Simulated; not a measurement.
## TiCo3: how the energy converges with the cutoff

TiCo3, Pm-3m, a = 3.614 Å. The structure is a COD entry; whether it is the stable form wasn't checked. The program: PBE, PAW, cutoff varied, Γ-centred 12×12×12 mesh on 4 atoms, Gaussian smearing 0.10 eV; collinear spin, largest moment 1.1 μB. Single points at one geometry, the cutoff alone changed; ΔE is the energy at zero smearing over the run at 850 eV (runs within 0.3 meV/atom of it are left out). The run at 150 eV ended in another magnetic state and is left out. The runs up to 380 eV lie under the cutoff recommended for these PAW datasets.

```tsv
cutoff (eV)	ΔE (meV/atom)
200	18289.15
250	3401.35
300	440.25
350	41.79
380	9.23
420	3.39
460	2.29
520	1.01
600	?
```

**Question.** Assume ΔE falls exponentially with the cutoff, fit y = ln ΔE against x, the cutoff in eV, to the other rows, and predict the missing value.

**Answer.** y = 9.814, 8.132, 6.087, 3.733, 2.222, 1.221, 0.829, 0.010. Means x = 360.0, y = 4.0060; Σ(Δx)² = 81000, ΣΔxΔy = -2665; the slope is their ratio. y = 15.85 − 0.03290 x, a factor of ten per 70 eV. At 600 eV this gives ΔE = 0.02 meV/atom. The run gave 0.53, a ratio of 0.04. Between neighbouring rows the decay runs from a factor of ten per 46 eV to one per 286 eV, so one exponential is only a rough guide. The fast fall gives way to a slow tail, so a fit to low cutoffs promises convergence too early.

Timing: 12 of the runs behind this (PBE single point; inputs of 4 atoms) took 18 to 81 s of wall time each (median 33 s), on one thread of Arm Neoverse V1. Launch command: `dft run input.yaml --threads 1 --pin off --max-ram 2560MiB --backend cpu --events-out ev --progress --plain --runs-dir out`. The hosts were shared, so the times are rough. The program was a development build.
